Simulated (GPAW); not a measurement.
Wanted: an ASE script for a GPAW 26.7.0 run.

| Item | Value |
| --- | --- |
| Task | single point |
| Functional | LDA |
| Potentials or basis | the program's PAW data sets (release 1.2.1) made for this functional |
| Cutoff | 450 eV |
| Basis | pw |
| k mesh | 6 × 5 × 3 |
| Occupations | fermi-dirac, width 0.05 eV |
| Spin | collinear spin, ferromagnetic start |
| Starting moments | [0.0, 0.0, 4.0, 4.0, 0.0, 0.0] μB |
| Maxiter | 120 |
| Convergence | default |

CrSBr:

```
Br Cr S
1.0
     3.54046    0.00000    0.00000
     0.00000    4.75547    0.00000
     0.00000    0.00000    8.39404
Br Cr S
2 2 2
Direct
  0.50000 0.50000 0.33404
  0.00000 0.00000 0.66596
  0.00000 0.50000 0.12126
  0.50000 0.00000 0.87874
  0.00000 0.00000 0.07050
  0.50000 0.50000 0.92950
```

The cell is a database's computed one.

These files were run (other wordings do the same):

run.py

```python
from ase import Atoms
from ase.dft.bandgap import bandgap
from ase.io import write
from ase.units import GPa
from gpaw import GPAW, PW

atoms = Atoms(['Br', 'Br', 'Cr', 'Cr', 'S', 'S'],
              cell=[[3.54045614, 0.0, 0.0],
                    [0.0, 4.75547185, 0.0],
                    [0.0, 0.0, 8.39404235]],
              scaled_positions=[[0.5, 0.5, 0.33404214],
                                [0.0, 0.0, 0.66595786],
                                [0.0, 0.5, 0.1212566],
                                [0.5, 0.0, 0.8787434],
                                [0.0, 0.0, 0.07049857],
                                [0.5, 0.5, 0.92950143]],
              pbc=True)
atoms.set_initial_magnetic_moments([0.0, 0.0, 4.0, 4.0, 0.0, 0.0])

calc = GPAW(mode=PW(450),
            xc='LDA',
            kpts={'size': (6, 5, 3), 'gamma': True},
            occupations={'name': 'fermi-dirac', 'width': 0.05},
            nbands=37,
            maxiter=120,
            txt='gpaw.txt')
atoms.calc = calc
energy = atoms.get_potential_energy()
forces = atoms.get_forces()
stress = atoms.get_stress()
calc.write('gs.gpw')
write('result.traj', atoms)
print(f'Energy: {energy:.6f} eV')
print('Forces (eV/A):')
print(forces.round(4))
print('Stress (GPa):', (stress / GPa).round(3))
print('Moments:', calc.get_magnetic_moments().round(3))
print('Fermi level:', round(calc.get_fermi_level(), 4), 'eV')
print(f'Gap: {bandgap(calc)[0]:.4f} eV, direct: {bandgap(calc, direct=True)[0]:.4f} eV')
```

Potentials or basis: the program's PAW data sets (release 1.2.1) made for this functional, pw.

Run with:

```bash
$ OMP_NUM_THREADS=1 python run.py
```

It gave:

```yaml
Pressure: -5.4 GPa
Largest_force: 0.493 eV/Å
Band_gap_on_the_k_mesh: 0.13 eV, direct
Net_moment: 6.00 μB per cell
Site_moments: Br +0.01; Cr +2.75; S -0.09 μB
```

Caveat: the cutoff is short for stress and forces, so pressures can be off by a GPa or more; an odd mesh through Γ misses points on the zone boundary, where band edges often lie; only a ferromagnetic start was run, and an antiferromagnetic order may lie lower in energy.

It took 2.9 min on 1 thread of Arm Neoverse V1, on a shared host, peak memory 0.28 GiB.
